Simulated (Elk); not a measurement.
# CdAs2 in Elk: the effect of functional

CdAs2:

```
Cd As
1.0
    -4.01906    4.01906    2.36282
     4.01906   -4.01906    2.36282
     4.01906    4.01906   -2.36282
Cd As
2 4
Cartesian
  0.0000 0.0000 0.0000
  0.0000 4.0191 1.1814
  2.0095 0.4960 1.7721
  0.4960 2.0095 2.9535
  2.0095 3.5231 -0.5907
  3.5231 2.0095 0.5907
```

The cell is a database's computed one.

Alike in all runs:

```yaml
Program: Elk 11.2.3 (patched build)
Task: band structure
Potentials_or_basis: APW+lo
rgkmax: 8
k_mesh: 7 × 7 × 7
Occupations: fermi-dirac, width 0.05 eV
Spin: no spin polarisation
```

**Question.** One run gave: gap on the mesh 0.23 eV. Which functional did it use?
A. TB-mBJ
B. PBEsol
C. LDA

**Answer.** B.

```csv
functional,gap on the mesh (eV)
PBEsol,0.23
LDA,0.16
TB-mBJ,0.98
```

Caveats: some core charge leaks from the spheres; this is a model potential without an energy functional, so only levels have meaning (some runs).

A k mesh can miss the band edges.

Wall time of the runs with 6 atoms in the input: PBEsol band structure, 3.4 min; LDA band structure, 3.6 min; TB-mBJ band structure, 16 min. They ran on 8 threads of Arm Neoverse V2. The times give a sense of scale, and aren't a controlled comparison. The hosts were shared with other jobs.
